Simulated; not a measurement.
Crystal: CrClO.

```
Cr Cl O
1.0
     3.19008    0.00000    0.00000
     0.00000    3.86656    0.00000
     0.00000    0.00000    7.95246
Cr Cl O
2 2 2
Direct
  0.50000 0.50000 0.89396
  0.00000 0.00000 0.10604
  0.50000 0.00000 0.31858
  0.00000 0.50000 0.68142
  0.00000 0.50000 0.05218
  0.50000 0.00000 0.94782
```

The cell is a database's computed one.

Program: an electronic-structure code. Alike in all runs: task band structure; potentials or basis built-in PAW; spin collinear, ferromagnetic start; cell as given; k mesh 8 × 7 × 4; cutoff (eV) 420; smearing fermi-dirac 0.05 eV.

Order these runs on this cell by their pressure, lowest first.
A. level PBEsol+U; U Cr d U = 4 eV; hubbard projectors ortho-atomic (the default); double counting fll (the default)
B. level PBEsol+U; U Cr d U = 6 eV; hubbard projectors ortho-atomic (the default); double counting fll (the default)
C. level PBEsol
D. level PBEsol+U; U Cr d U = 2 eV; hubbard projectors ortho-atomic (the default); double counting fll (the default)
E. level PBEsol+U; U Cr d U = 8 eV; hubbard projectors ortho-atomic (the default); double counting fll (the default)

C (-2.6 GPa), D (-1.1 GPa), A (0.5 GPa), B (2.1 GPa), E (3.9 GPa).

Caveats: this functional lacks dispersion, which binds the layers, so the pressure and a relaxed spacing across them are unreliable; only a ferromagnetic start was run, and an antiferromagnetic order may lie lower in energy; the PAW data sets come from PBE, with cores solved anew for the run's functional, which leaves a small shift of forces and pressure; the magnetic or orbital state may not be the lowest (some runs).

Not every run made on this cell is shown here.

Wall time of the runs with 6 atoms in the input: PBEsol band structure, 66 s; PBEsol+U band structure (4 runs), 64 s to 3.5 min each. They ran on 2 threads of Intel Xeon Platinum 8259CL (Skylake/Cascade Lake). Launch command: `dft run input.yaml --threads 2 --pin off --max-ram 5632MiB --backend cpu --events-out ev --progress --plain --runs-dir out`. The times give a sense of scale, and aren't a controlled comparison. The hosts were shared with other jobs. The program was a development build.
